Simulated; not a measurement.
**Sensitivity of the gradients in ZrO2 with Si replacing Zr to the input**

This input was run with an electronic-structure code:

```yaml
crystal:
  lattice:
    - [-5.9964618041, 5.2023, 5.2551587544]
    - [4.3009381959, -5.2023, 5.2551587544]
    - [5.9964618041, 5.2023, -5.2551587544]
  atoms:
    - { symbol: Si, position: [0.12435, 0.2426, 0.15795] }
    - { symbol: Zr, position: [0.62435, 0.7426, 0.15795] }
    - { symbol: Zr, position: [0.62435, 0.2426, 0.65795] }
    - { symbol: Zr, position: [0.12435, 0.7426, 0.65795] }
    - { symbol: Zr, position: [0.41535, 0.5074, 0.63175] }
    - { symbol: Zr, position: [0.91535, 0.0074, 0.63175] }
    - { symbol: Zr, position: [0.91535, 0.5074, 0.13175] }
    - { symbol: Zr, position: [0.41535, 0.0074, 0.13175] }
    - { symbol: Zr, position: [0.87565, 0.7574, 0.84205] }
    - { symbol: Zr, position: [0.37565, 0.2574, 0.84205] }
    - { symbol: Zr, position: [0.37565, 0.7574, 0.34205] }
    - { symbol: Zr, position: [0.87565, 0.2574, 0.34205] }
    - { symbol: Zr, position: [0.58465, 0.4926, 0.36825] }
    - { symbol: Zr, position: [0.08465, 0.9926, 0.36825] }
    - { symbol: Zr, position: [0.08465, 0.4926, 0.86825] }
    - { symbol: Zr, position: [0.58465, 0.9926, 0.86825] }
    - { symbol: O, position: [0.61755, 0.4641, 0.60245] }
    - { symbol: O, position: [0.11755, 0.9641, 0.60245] }
    - { symbol: O, position: [0.11755, 0.4641, 0.10245] }
    - { symbol: O, position: [0.61755, 0.9641, 0.10245] }
    - { symbol: O, position: [0.13835, 0.2859, 0.40345] }
    - { symbol: O, position: [0.63835, 0.7859, 0.40345] }
    - { symbol: O, position: [0.63835, 0.2859, 0.90345] }
    - { symbol: O, position: [0.13835, 0.7859, 0.90345] }
    - { symbol: O, position: [0.38245, 0.5359, 0.39755] }
    - { symbol: O, position: [0.88245, 0.0359, 0.39755] }
    - { symbol: O, position: [0.88245, 0.5359, 0.89755] }
    - { symbol: O, position: [0.38245, 0.0359, 0.89755] }
    - { symbol: O, position: [0.86165, 0.7141, 0.59655] }
    - { symbol: O, position: [0.36165, 0.2141, 0.59655] }
    - { symbol: O, position: [0.36165, 0.7141, 0.09655] }
    - { symbol: O, position: [0.86165, 0.2141, 0.09655] }
    - { symbol: O, position: [0.3389, 0.20785, 0.20045] }
    - { symbol: O, position: [0.8389, 0.70785, 0.20045] }
    - { symbol: O, position: [0.8389, 0.20785, 0.70045] }
    - { symbol: O, position: [0.3389, 0.70785, 0.70045] }
    - { symbol: O, position: [0.4926, 0.54215, 0.88105] }
    - { symbol: O, position: [0.9926, 0.04215, 0.88105] }
    - { symbol: O, position: [0.9926, 0.54215, 0.38105] }
    - { symbol: O, position: [0.4926, 0.04215, 0.38105] }
    - { symbol: O, position: [0.6611, 0.79215, 0.79955] }
    - { symbol: O, position: [0.1611, 0.29215, 0.79955] }
    - { symbol: O, position: [0.1611, 0.79215, 0.29955] }
    - { symbol: O, position: [0.6611, 0.29215, 0.29955] }
    - { symbol: O, position: [0.5074, 0.45785, 0.11895] }
    - { symbol: O, position: [0.0074, 0.95785, 0.11895] }
    - { symbol: O, position: [0.0074, 0.45785, 0.61895] }
    - { symbol: O, position: [0.5074, 0.95785, 0.61895] }
kpoints:
  mp_grid: { grid: [3, 3, 3] }
scf:
  occupations: { method: fermi_dirac, width: 0.01 }
  convergence: { dr2_threshold: 1.0e-11 }
hamiltonian:
  xc: revpbe
  pseudopotentials: { kind: paw }
output:
  forces: true
  stress: true
  populations: true
  efg:
    quadrupole_moments_barn: { Zr: -0.176, O: -0.02558 }
    contact_densities: true
  write_density: true
  write_potential: true
  elf: true
  volumetric_format: npy
```

```sh
dft run input.yaml --threads 4 --pin off --max-ram 8192MiB --backend cpu --events-out ev --progress --plain --runs-dir out
```

It converged. Of its output the block on the nuclei alone is shown, without the SCF iterations, energies, forces and stress (one atom of each set, the first 14 sets):

```
--- PAW observables at the nuclei: V_zz in 10²¹ V/m², potentials from the cell's mean, atoms counted from 1 ---
  atom   1  Si V_zz =    +0.729138   η = 0.3873   by run symmetry: allowed
            electrostatic potential = -1358.301133 V   contact ρ = 12816.846960 e/Å³
  atom   2  Zr V_zz =    +5.157697   η = 0.2097   by run symmetry: allowed   C_q = -21.9494 MHz
            electrostatic potential = -5925.066115 V   contact ρ = 490739.756583 e/Å³
  atom   3  Zr V_zz =    +5.097563   η = 0.2219   by run symmetry: allowed   C_q = -21.6935 MHz
            electrostatic potential = -5925.070035 V   contact ρ = 490739.789524 e/Å³
  atom   4  Zr V_zz =    +5.139053   η = 0.1850   by run symmetry: allowed   C_q = -21.8701 MHz
            electrostatic potential = -5925.083867 V   contact ρ = 490739.795887 e/Å³
  atom   5  Zr V_zz =    +5.447013   η = 0.2700   by run symmetry: allowed   C_q = -23.1806 MHz
            electrostatic potential = -5925.097680 V   contact ρ = 490739.915893 e/Å³
  atom   6  Zr V_zz =    +5.335332   η = 0.1882   by run symmetry: allowed   C_q = -22.7054 MHz
            electrostatic potential = -5925.077508 V   contact ρ = 490739.604576 e/Å³
  atom   7  Zr V_zz =    +5.457754   η = 0.1301   by run symmetry: allowed   C_q = -23.2264 MHz
            electrostatic potential = -5925.075761 V   contact ρ = 490739.894609 e/Å³
  atom   8  Zr V_zz =    +4.587540   η = 0.5671   by run symmetry: allowed   C_q = -19.5230 MHz
            electrostatic potential = -5925.036328 V   contact ρ = 490739.693629 e/Å³
  atom   9  Zr V_zz =    +5.372490   η = 0.0768   by run symmetry: allowed   C_q = -22.8635 MHz
            electrostatic potential = -5925.106779 V   contact ρ = 490739.908787 e/Å³
  atom  10  Zr V_zz =    +5.069266   η = 0.1915   by run symmetry: allowed   C_q = -21.5731 MHz
            electrostatic potential = -5925.093645 V   contact ρ = 490739.764905 e/Å³
  atom  11  Zr V_zz =    +5.118676   η = 0.1730   by run symmetry: allowed   C_q = -21.7834 MHz
            electrostatic potential = -5925.094353 V   contact ρ = 490739.752646 e/Å³
  atom  12  Zr V_zz =    +4.768641   η = 0.1365   by run symmetry: allowed   C_q = -20.2937 MHz
            electrostatic potential = -5925.072036 V   contact ρ = 490739.891039 e/Å³
  atom  13  Zr V_zz =    +4.965220   η = 0.2956   by run symmetry: allowed   C_q = -21.1303 MHz
            electrostatic potential = -5925.110070 V   contact ρ = 490739.956406 e/Å³
  atom  14  Zr V_zz =    +4.986091   η = 0.3057   by run symmetry: allowed   C_q = -21.2191 MHz
            electrostatic potential = -5925.089291 V   contact ρ = 490739.865079 e/Å³
```

Question: Can these gradients be trusted, and how do they compare with a run on standard settings?

Answer: As results of these settings, within the limits told below. Against the standard input the change is `hamiltonian.xc`: pbe → revpbe; `scf.convergence.dr2_threshold`: not typed → 1e-11. A site carries the number of its first atom; V_zz in 10²¹ V/m².

```csv
site,atom,V_zz standard,η standard,V_zz here,η here
Si,1,0.73,0.39,0.73,0.39
Zr6,6,5.35,0.19,5.34,0.19
Zr13,13,4.97,0.30,4.97,0.30
O29,29,1.28,0.65,1.23,0.73
O33,33,9.46,0.18,9.56,0.19
O38,38,8.25,0.23,8.35,0.25
O39,39,1.10,0.68,1.23,0.74
O41,41,0.98,0.36,1.11,0.51
O42,42,1.11,0.62,1.24,0.72
O43,43,0.94,0.56,1.07,0.66
O45,45,1.08,0.61,1.21,0.72
O46,46,5.07,0.40,5.09,0.46
O47,47,1.05,0.36,1.18,0.48
```

The largest change of V_zz is on O43, from 0.94 to 1.07. In per cent, |V_zz| changes by 0 on Si, 0 on Zr, -4 to +14 on O (all sites that start above 0.5). The table leaves out 35 of the 48 sites, with |V_zz| up to 7.34; their tensors move by 0.18 at most along any direction. The statements above cover all sites. Its pressure is 5 GPa, against 2 GPa in the reference run. SCF iterations: 9 and 14.

On the reference run: The defect repeats with the cell of 48 atoms, so it feels its images: sites between two images don't show the values beside a lone defect, and zeros or small values of η there can come from the images' arrangement. O and Zr carry a gradient in the pure host already, so the values there aren't the defect's effect alone. Without spin–orbit coupling (the program notes it for Zr) the gradients can shift by some per cent, and by up to a factor of two, as the program warns. The neighbours have not yet relaxed around the defect (largest force 2.9 eV/Å), so a real crystal will differ.

Cost: of two timed runs behind this (inputs of 48 atoms), the shorter took 1.7 min of wall time and the longer 2.4 min, on 4 threads of Arm Neoverse V2. The machines were shared, so the times are rough. The program was a development build.
